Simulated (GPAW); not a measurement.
Sn2Ir:

```
Ir Sn
1.0
     0.00000    3.16900    3.16900
     3.16900    0.00000    3.16900
     3.16900    3.16900    0.00000
Ir Sn
1 2
Cartesian
  0.0000 0.0000 0.0000
  4.7535 4.7535 4.7535
  1.5845 1.5845 1.5845
```

| Property | Result |
| --- | --- |
| Program | GPAW 26.7.0 |
| Task | relaxation of cell and atoms |
| Functional | PBEsol |
| Dispersion | D4 |
| Potentials or basis | PAW data sets generated in the run's folder for this functional |
| Cutoff | 600 eV |
| Basis | pw |
| k mesh | 7 × 7 × 7 |
| Occupations | fermi-dirac, width 0.05 eV |
| Spin | no spin polarisation |

At the start: pressure -2.8 GPa; volume 21.22 Å³/atom.

Task: Where does the relaxation end?

Result: Over 3 steps the energy falls by 4.1 meV/atom and the volume is 20.76 Å³/atom (-2.2 %); space group Fm-3m (No. 225, to 0.05 Å).

Step by step:
| step | energy change (eV) | largest force (eV/Å) | pressure (GPa) | volume (Å³) |
| --- | --- | --- | --- | --- |
| 1 | 0.0000 | 0.0000 | -2.79 | 63.65 |
| 2 | -0.0052 | 0.0000 | -2.13 | 63.32 |
| 3 | -0.0122 | 0.0000 | 0.11 | 62.27 |

Final structure:
```
CELL_PARAMETERS angstrom
0.00000 3.14594 3.14594
3.14594 0.00000 3.14594
3.14594 3.14594 0.00000
ATOMIC_POSITIONS crystal
Ir 0.00000 0.00000 0.00000
Sn 0.75000 0.75000 0.75000
Sn 0.25000 0.25000 0.25000
```

Caveat: the real-space grid changes only in steps as the cell moves; pairwise dispersion overbinds metals, which lowers pressure and volume.

Cost: the PBEsol+D4 cell relaxation behind this (3 atoms in its input) took 3.5 min of wall time on one thread of Arm Neoverse V1. The host was shared with other jobs, which can slow a run.
